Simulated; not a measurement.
NbB2: the effect of Hubbard term

NbB2:

```
CELL_PARAMETERS angstrom
3.08600 0.00000 0.00000
-1.54300 2.67255 0.00000
0.00000 0.00000 3.30600
ATOMIC_POSITIONS crystal
Nb 0.00000 0.00000 0.00000
B 0.66667 0.33333 0.50000
B 0.33333 0.66667 0.50000
```

Alike in all runs:

```yaml
Program: an electronic-structure code
Task: density of states
Functional: PBEsol
Potentials_or_basis: all-electron LAPW, scalar-relativistic
Cutoff: 271 eV (chosen from the basis error)
Basis_error_allowed: 0.002 eV/atom
k_mesh: 10 × 10 × 8
Occupations: fermi-dirac, width 0.05 eV
Spin: no spin polarisation
```

```csv
Hubbard term,pressure (GPa)
none,?
Nb d U = 2 eV,1.0
Nb d U = 4 eV,1.7
Nb d U = 6 eV,2.4
Nb d U = 8 eV,3.4
```

Problem. What does the run with Hubbard term none give?

Solution. Pressure 0.4 GPa.

Worked out: A parabola through the other rows of the pressure, of slope 0.208 GPa per eV there, extrapolates to 0.5 GPa, against the run's 0.4.

Caveats: the density of states is complete only up to the lowest level of the last band computed; U is the effective U less J, on atomic orbitals that reach past the spheres (some runs); U without spin polarisation on a metal has little footing (some runs); the U is typed as a test and isn't derived for this compound (some runs).

Run times: 5 timed runs behind this (inputs of 3 atoms) took 6 to 8.4 s of wall time each (median 8.2 s), on 2 threads of Arm Neoverse V2. Launch command: `dft run input.yaml --threads 2 --pin off --max-ram 8192MiB --backend cpu --events-out ev --progress --plain --runs-dir out`. The hosts were shared, so the times are rough. The program was a development build.
